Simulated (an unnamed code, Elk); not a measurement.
# Deep levels in InRh

```yaml
crystal:
  lattice:
    - [3.19600, 0.00000, 0.00000]
    - [0.00000, 3.19600, 0.00000]
    - [0.00000, 0.00000, 3.19600]
  atoms:
    - { symbol: In, position: [0.50000, 0.50000, 0.50000] }
    - { symbol: Rh, position: [0.00000, 0.00000, 0.00000] }
```

Atom numbers follow the list: In1, Rh2.

The geometry is COD entry 1539275, unchecked; take it as a test cell.

Theory: DFT, PBE, all-electron APW+lo, Dirac cores, scalar-relativistic bands in Elk 11.2.3 with local patches.

Sampling and basis: a Γ-centred 9×9×9 k mesh, Fermi–Dirac smearing of 0.0272 eV, R·Kmax = 8 on the mean sphere radius, lmax = 10, no spin polarisation; the unnamed code's LAPW agrees with Elk's plain run of this crystal in finding no gap (where the two part, Elk's levels and gaps are left out).

Levels are Kohn–Sham eigenvalues in eV below the Fermi level. Cores are solved by the Dirac equation on point nuclei, without Breit or QED terms; the bands are scalar-relativistic. These are initial-state values: measured binding energies are usually larger (except deep s levels of the heaviest atoms), while splittings and shifts carry over better.

Rh2 (sphere radius 2.41 bohr, 43.60 e inside): 1s 23022.7, 2s 3333.6, 2p1/2 3086.1, 2p3/2 2941.5, 3s 592.37, 3p1/2 495.53, 3p3/2 470.64, 3d3/2 299.25, 3d5/2 294.34

Task: List the core levels of In1.

Result: 1s 27733.3, 2s 4148.0, 2p1/2 3867.9, 2p3/2 3657.0, 3s 783.91, 3p1/2 670.89, 3p3/2 632.79, 3d3/2 432.97, 3d5/2 425.17, 4s 115.56.

Task: What are the spin–orbit splittings of the core shells of In1?

Result: 2p 210.9 eV, 3p 38.1 eV, 3d 7.8 eV.

Shifts from these values (positive: deeper below the Fermi level) under changes of the run:

```
               change  In1 1s (eV)  In1 4s (eV)  Rh2 1s (eV)  Rh2 3d5/2 (eV)
      functional AM05       -31.06            ?            ?           +0.10
volume scaled by 1.02        -0.02        -0.03        -0.03           -0.03
volume scaled by 1.04        -0.03        -0.06        -0.05           -0.07
    functional PBEsol       -14.92        -0.22       -13.41           +0.03
volume scaled by 0.96        +0.05        +0.08        +0.06           +0.07
volume scaled by 0.98        +0.02        +0.04        +0.03           +0.04
```

Task: Fill in "In1 4s (eV)" for the row "functional AM05".

Result: -0.33.

Task: What belongs in the row "functional AM05", column "Rh2 1s (eV)"?

Result: -27.86.

Wall-clock times with 2 atoms in the input: unnamed code, 41 s, on one thread (processor not recorded). The unnamed code was a development build.
